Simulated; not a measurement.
BN: XPS core lines

Cell: a Materials Project structure (computed, not necessarily an observed phase), atoms as given, repeated to a supercell; a hole's nearest image is 6.5 Å away.

```xyz
36
Lattice="7.5241 0.0000 0.0000 -3.7401 6.5287 0.0000 -1.2613 -2.1762 6.0451" Properties=species:S:1:pos:R:3 pbc="T T T"
B     1.2297    2.1384    0.0055
B     0.5990    1.0502    3.0280
B    -0.0170    4.3146    0.0055
B    -0.6477    3.2265    3.0280
B    -1.2637    6.4908    0.0055
B    -1.8944    5.4027    3.0280
B     3.7377    2.1384    0.0055
B     3.1071    1.0502    3.0280
B     2.4910    4.3146    0.0055
B     1.8604    3.2265    3.0280
B     1.2443    6.4908    0.0055
B     0.6137    5.4027    3.0280
B     6.2458    2.1384    0.0055
B     5.6151    1.0502    3.0280
B     4.9991    4.3146    0.0055
B     4.3684    3.2265    3.0280
B     3.7524    6.4908    0.0055
B     3.1217    5.4027    3.0280
N     0.6410   -0.3484    2.9772
N     0.0104   -1.4366    5.9997
N    -0.6057    1.8278    2.9772
N    -1.2363    0.7397    5.9997
N    -1.8524    4.0040    2.9772
N    -2.4830    2.9159    5.9997
N     3.1491   -0.3484    2.9772
N     2.5184   -1.4366    5.9997
N     1.9024    1.8278    2.9772
N     1.2717    0.7397    5.9997
N     0.6557    4.0040    2.9772
N     0.0250    2.9159    5.9997
N     5.6571   -0.3484    2.9772
N     5.0265   -1.4366    5.9997
N     4.4104    1.8278    2.9772
N     3.7798    0.7397    5.9997
N     3.1637    4.0040    2.9772
N     2.5330    2.9159    5.9997
```

Atom numbers follow the list; atoms alike are taken as one site, whose name carries the number of the first.

Computed with an electronic-structure code: DFT, PBE, plane waves and PAW, scalar-relativistic, 420 eV cutoff, Γ-centred 3×3×3 k-points, fixed occupations.

Each value is a total-energy difference between the cell with one core hole and the ground state (ΔSCF), counted from the top of the valence band. The valence electrons get no spin in the cell with the hole, so they can't polarise against the unpaired core electron; that puts absolute values high, by some tenths of an eV and in some cases by about 1 eV. The periodic images are corrected with the calculated ε∞ = 4.94, 5.43, 3.07.

Task: Give the B 1s, N 1s lines of each distinct site.

Result: 

```csv
line,atom,first shell,E_B (eV)
B 1s,1,3 N at 1.40–1.52 Å,188.3
N 1s,19,3 B at 1.40–1.52 Å,396.1
```

The program doubts some values: the hole's higher moments are large. Absolute PBE values can be off by an eV or more. Multiplets, satellites and widths aren't calculated.

The largest force is 2.7 eV/Å, so the atoms aren't at the calculated equilibrium and relaxing them would move these values. The cell isn't at the calculated equilibrium (pressure 5 GPa in the ground-state run).

The run took 2 min of wall time (2 min of CPU time) and 0.84 GiB at its peak, on 1 thread of Intel Xeon Platinum 8488C (Sapphire Rapids) (x86_64; 48 cores open to the job, memory cap 2.5 GiB, no GPU), a shared host with a load of 0.4 a core.
